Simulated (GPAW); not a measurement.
# TiO (P-6m2) in GPAW: band structure with r2SCAN

Aim: the band structure of TiO with r2SCAN.

All numbers are computed with GPAW 26.7.0; they aren't measurements. Logs are shortened: lines on timing, memory, paths and dates and some standing lists are left out, and cuts for length are marked. The log counts tension as positive stress, the text compression.

**1. The crystal as given**

The structure is hexagonal, space group P-6m2 (No. 187). The conventional cell has a = 3.031 Å, b = 3.031 Å, c = 3.238 Å, α = 90.00°, β = 90.00°, γ = 120.00°. Ti (site symmetry -6m2) is surrounded by 6 O at 2.38 Å. O (site symmetry -6m2) has 6 Ti at 2.38 Å as nearest neighbours.

**2. Band structure, r2SCAN**

Contents of run.py:

```python
from ase.dft.bandgap import bandgap
from ase.io import read, write
from ase.units import Bohr, GPa
from gpaw import GPAW, PW
from gpaw.elf import elf_from_dft_calculation

atoms = read('TiO.xyz')

calc = GPAW(mode=PW(800),
            xc='MGGA_X_R2SCAN+MGGA_C_R2SCAN',
            kpts={'size': (10, 10, 8), 'gamma': True},
            occupations={'name': 'fermi-dirac', 'width': 0.05},
            nbands=19,
            convergence={'density': 1e-05, 'energy': 1e-05},
            maxiter=150,
            txt='gpaw.txt')
atoms.calc = calc
energy = atoms.get_potential_energy()
forces = atoms.get_forces()
stress = atoms.get_stress()
calc.write('gs.gpw')
write('result.traj', atoms)
print(f'Energy: {energy:.6f} eV')
print('Forces (eV/A):')
print(forces.round(4))
print('Stress (GPa):', (stress / GPa).round(3))
print('Fermi level:', round(calc.get_fermi_level(), 4), 'eV')
print(f'Gap: {bandgap(calc)[0]:.4f} eV, direct: {bandgap(calc, direct=True)[0]:.4f} eV')

# fields on the real-space grid
write('density.cube', atoms, data=calc.get_pseudo_density() * Bohr**3)
write('potential.cube', atoms, data=calc.get_electrostatic_potential())
write('elf.cube', atoms, data=elf_from_dft_calculation(calc).data)

path = atoms.cell.bandpath('GMKGALHA,LM,KH', npoints=100, eps=1e-4)
bs_calc = calc.fixed_density(kpts=path, symmetry='off', nbands=28,
                             convergence={'bands': 'CBM+6.0', 'eigenstates': 1e-6}, txt='bands.txt')
bs = bs_calc.band_structure()
bs.write('bs.json')
print(f'Gap on the path: {bandgap(bs_calc)[0]:.4f} eV')
```

Contents of TiO.xyz:

```xyz
2
Lattice="3.0310000000 0.0000000000 0.0000000000 -1.5155000000 2.6249229989 0.0000000000 0.0000000000 0.0000000000 3.2377000000" Properties=species:S:1:pos:R:3 pbc="T T T"
Ti     1.5155000002      0.8749743329      0.0000000000
O      0.0000000000      0.0000000000      1.6188500000
```

Potentials or basis: GPAW PAW data sets (gpaw-data 1.2.1), pw.

Started as:

```console
$ OMP_NUM_THREADS=1 python run.py
```

gpaw.txt:

```text
__  _  _
 | _ |_)|_||  |
 |__||  | ||/\| - 26.7.0

Input parameters:
  mode=PW(ecut=800.0),
  convergence={'density': 1e-05, 'energy': 1e-05},
  kpts=MonkhorstPack(size=(10, 10, 8), gamma=True),
  maxiter=150,
  nbands=19,
  occupations=Occupations(name='fermi-dirac', width=0.05),
  xc=XC(name='MGGA_X_R2SCAN+MGGA_C_R2SCAN')

Diagonalizing LCAO Hamiltonian
Converting LCAO to pw mode

       O

            Ti

Atoms  # Å, Bohr magnetons
|   | symbol |        x |        y |        z |    initial magnetic moments |
|---|--------|----------|----------|----------|-----------------------------|
| 0 |     Ti | 1.515500 | 0.874974 | 0.000000 | ( 0.0000,  0.0000,  0.0000) |
| 1 |      O | 0.000000 | 0.000000 | 1.618850 | ( 0.0000,  0.0000,  0.0000) |

Unit cell  # Å
| periodic |         x |        y |        z |  lengths |     angles |
|----------|-----------|----------|----------|----------|------------|
|      yes |  3.031000 | 0.000000 | 0.000000 | 3.031000 |  90.000000 |
|      yes | -1.515500 | 2.624923 | 0.000000 | 3.031000 |  90.000000 |
|      yes |  0.000000 | 0.000000 | 3.237700 | 3.237700 | 120.000000 |

Number of symmetries: 12
Symmetry operations  # r_c * U_cc + t_c -> r_c
|    | kind |            matrix            |
|----|------|------------------------------|
|  0 |  σ   |  1, 1, 0,  0,-1, 0,  0, 0, 1 |
|  1 |  C2  |  1, 1, 0,  0,-1, 0,  0, 0,-1 |
|  2 |  E   |  1, 0, 0,  0, 1, 0,  0, 0, 1 |
|  3 |  σ   |  1, 0, 0,  0, 1, 0,  0, 0,-1 |
|  4 |  C3  |  0, 1, 0, -1,-1, 0,  0, 0, 1 |
|  5 |  S3  |  0, 1, 0, -1,-1, 0,  0, 0,-1 |
|  6 |  σ   |  0,-1, 0, -1, 0, 0,  0, 0, 1 |
|  7 |  C2  |  0,-1, 0, -1, 0, 0,  0, 0,-1 |
|  8 |  σ   | -1, 0, 0,  1, 1, 0,  0, 0, 1 |
|  9 |  C2  | -1, 0, 0,  1, 1, 0,  0, 0,-1 |
| 10 |  C3  | -1,-1, 0,  1, 0, 0,  0, 0, 1 |
| 11 |  S3  | -1,-1, 0,  1, 0, 0,  0, 0,-1 |

BZ-sampling:
  Number of BZ points: 800
  Number of IBZ points: 70

  Monkhorst-Pack size: [10, 10, 8]
  Monkhorst-Pack shift: [0.05, 0.05, 0.0625]

K-points  # in reciprocal-cell coordinates
|     |                                coordinates |     weight |
|-----|--------------------------------------------|------------|
|   0 | (  0.00000000,   0.00000000,   0.00000000) | 0.00125000 |
|   1 | (  0.00000000,   0.00000000,   0.12500000) | 0.00250000 |
|   2 | (  0.00000000,   0.00000000,   0.25000000) | 0.00250000 |
|   3 | (  0.00000000,   0.00000000,   0.37500000) | 0.00250000 |
|   4 | (  0.00000000,   0.00000000,   0.50000000) | 0.00125000 |
|   5 | (  0.10000000,   0.00000000,   0.00000000) | 0.00750000 |
|   6 | (  0.10000000,   0.00000000,   0.12500000) | 0.01500000 |
|   7 | (  0.10000000,   0.00000000,   0.25000000) | 0.01500000 |
|   8 | (  0.10000000,   0.00000000,   0.37500000) | 0.01500000 |
|   9 | (  0.10000000,   0.00000000,   0.50000000) | 0.00750000 |
| ... |                                            |            |
|  69 | (  0.50000000,   0.50000000,   0.50000000) | 0.00375000 |

Plane wave coefficients: 1334
Cutoff: 800.0 eV

Spin-components: 1 (collinear spins)
Bands:           19
Projectors:      11
Spin-degeneracy: 2
Datatype:        complex128

Parallelization:
  kpt:    1
  domain: 1
  band:   1

Density:
  Valence electrons: 18.0
  Components: 1
  Grid points: [20 20 24]
  Charge: 0.0  # |e|

Potential:
  Grid points: [20 20 24]

species:
  Ti:
    name:    Titanium
    Z:       22.0
    valence: 12
    core:    10
    charge:  0.0  # [|e|]
    compensation charges:
      type: gauss
      rc: 0.38  # [Å]
      lmax: 2
    cutoffs:
      filter: 2.23  # [Å]
      core: 1.02  # [Å]
    projectors
    | kind |    occ | energy [eV] | rcut [Å] |
    |------|--------|-------------|----------|
    |   3s |  2.000 |     -62.623 |    1.270 |
    |   4s |  2.000 |      -4.466 |    1.270 |
    |   3p |  6.000 |     -38.862 |    1.058 |
    |   4p |  0.000 |      -1.466 |    1.058 |
    |   3d |  2.000 |      -4.258 |    1.058 |
    |    d |        |      22.953 |    1.058 |

    Using partial waves for Ti as LCAO basis

  O:
    name:    Oxygen
    Z:       8.0
    valence: 6
    core:    2
    charge:  0.0  # [|e|]
    compensation charges:
      type: gauss
      rc: 0.21  # [Å]
      lmax: 2
    cutoffs:
      filter: 1.17  # [Å]
      core: 0.83  # [Å]
    projectors
    | kind |    occ | energy [eV] | rcut [Å] |
    |------|--------|-------------|----------|
    |   2s |  2.000 |     -23.961 |    0.688 |
    |   2p |  4.000 |      -9.029 |    0.598 |
    |    s |        |       3.251 |    0.688 |
    |    p |        |      18.182 |    0.598 |
    |    d |        |       0.000 |    0.619 |

    Using partial waves for O as LCAO basis

Reference energy: -25264.866583  # eV

eigensolver:
  PPCG
  Converge bands: occupied
  niter=2

density mixing:
  MSR1-Mixer
  Pratt-step length: 0.05
  Maximum mixing coefficient: 0.75
  Old densities: 10
  SVD Regularization: 0.005
  Good broyden scale: 1.0
  Trust region scale: 1.0
  Backstep threshold: 4.0
  History deletion threshold: 6.0
  Fourier metric: weight=20.0, sigma=0.015

occupation numbers:
  Fermi-Dirac:
    width: 0.0500  # eV

poisson solver:
  ecut: 6400.0  # eV

xc functional:
  name: MGGA_X_R2SCAN+MGGA_C_R2SCAN with 2 nearest neighbor stencil

convergence criteria:
- Maximum integral of absolute [dens]ity change: 1e-05 electrons / valence electron
- Maximum [total energy] change in last 3 cyles: 1e-05 eV / valence electron
- Maximum integral of absolute [eigenst]ate change: 4e-08 eV^2 / valence electron
maximum number of iterations: 150

SCF iterations
|iter     | |      energy | eigst |  dens |
|---------|-|-------------|-------|-------|
|iter:   1| |  -29.744313 | +0.04 |       |
|iter:   2| |  -22.616659 | -1.64 | -0.98 |
|iter:   3| |  -22.523973 | -1.07 | -1.02 |
|iter:   4| |  -21.938679 | -0.87 | -1.19 |
|iter:   5| |  -21.933090 | -3.06 | -1.73 |
|iter:   6| |  -21.938141 | -3.40 | -2.13 |
|iter:   7| |  -21.938275 | -4.85 | -3.00 |
|iter:   8| |  -21.938290c| -5.94 | -3.48 |
|iter:   9| |  -21.938290c| -7.28 | -4.03 |
|iter:  10| |  -21.938290c| -7.90c| -4.84 |
|iter:  11| |  -21.938290c| -8.61c| -5.45c|

Converged in 11 steps
Energy contributions relative to reference atoms: (reference = -25264.866583)

Energy contributions:
  Kinetic:          -5.081230
  Coulomb:           0.843407
  Zero:              0.022936
  External:          0.000000
  Xc:              -17.723216
  Entropy:          -0.000376
  Spinorbit:         0.000000
  ----------------------------
  Free energy:     -21.938478
  Extrapolated:    -21.938290

dipole moment: (-1.741663, -8.842784, -10.309699)  # |e|*Ang

Fermi level: 8.033
Eigenvalues  # (at kpt = [0.000, 0.000, 0.000])
| band index |      eig [eV] | occ [0-2] |
|------------|---------------|-----------|
|          0 |       -52.415 |     2.000 |
|          1 |       -27.630 |     2.000 |
|          2 |       -27.349 |     2.000 |
|          3 |       -27.349 |     2.000 |
|          4 |       -12.781 |     2.000 |
|          5 |         3.340 |     2.000 |
[... 9 lines left out ...]
|         15 |        23.195 |     0.000 |
|         16 |        24.727 |     0.000 |
|        ... |               |           |
|         18 |        26.459 |     0.000 |

Gap: 0.173 eV
Transition (v -> c):
  (s=0, k=4, n=8, [0.00, 0.00, 0.50]) -> (s=0, k=4, n=9, [0.00, 0.00, 0.50])
No difference between direct/indirect transitions

Forces  # eV/Ang
|        x |       y |       z |
|----------|---------|---------|
|  0.00000 | 0.00000 | 0.00000 |  # Ti   0
| -0.00000 | 0.00000 | 0.00000 |  # O    1

Stress tensor  # eV/Ang^3
|        x |        y |        z |
|----------|----------|----------|
| 0.202312 | 0.000000 | 0.000000 |
| 0.000000 | 0.202312 | 0.000000 |
| 0.000000 | 0.000000 | 0.333753 |

# Writing to gs.gpw (mode='')
```

It took 2.5 min on 1 thread of Arm Neoverse V1, shared host; peak memory 0.38 GiB.

Results:

| Property | Result |
| --- | --- |
| Free energy | -21.9385 eV |
| Pressure | -39.4 GPa |
| Band gap on the k mesh | 0.17 eV, direct |
| Band gap along the path | 0.17 eV, direct |

Levels at the corners of the path, in eV from the valence-band top:
```tsv
point	band 7	band 8	band 9	band 10	band 11	band 12
Γ	-4.01	-4.01	-2.42	0.99	1.09	1.09
M	-5.19	-4.04	-1.63	1.42	1.58	2.15
K	-5.69	-5.17	-0.07	0.62	0.78	1.01
Γ	-4.01	-4.01	-2.42	0.99	1.09	1.09
A	-3.77	-3.77	0.00	0.17	0.17	1.86
L	-6.17	-4.72	-0.87	1.27	1.89	2.26
H	-6.10	-5.10	-0.38	1.40	1.69	2.33
A	-3.77	-3.77	0.00	0.17	0.17	1.86
L	-6.17	-4.72	-0.87	1.27	1.89	2.26
M	-5.19	-4.04	-1.63	1.42	1.58	2.15
K	-5.69	-5.17	-0.07	0.62	0.78	1.01
H	-6.10	-5.10	-0.38	1.40	1.69	2.33
```

Caveat: the pressure on the cell as given is tens of GPa; the PAW data sets were made with another functional, which shifts forces and pressure a little.
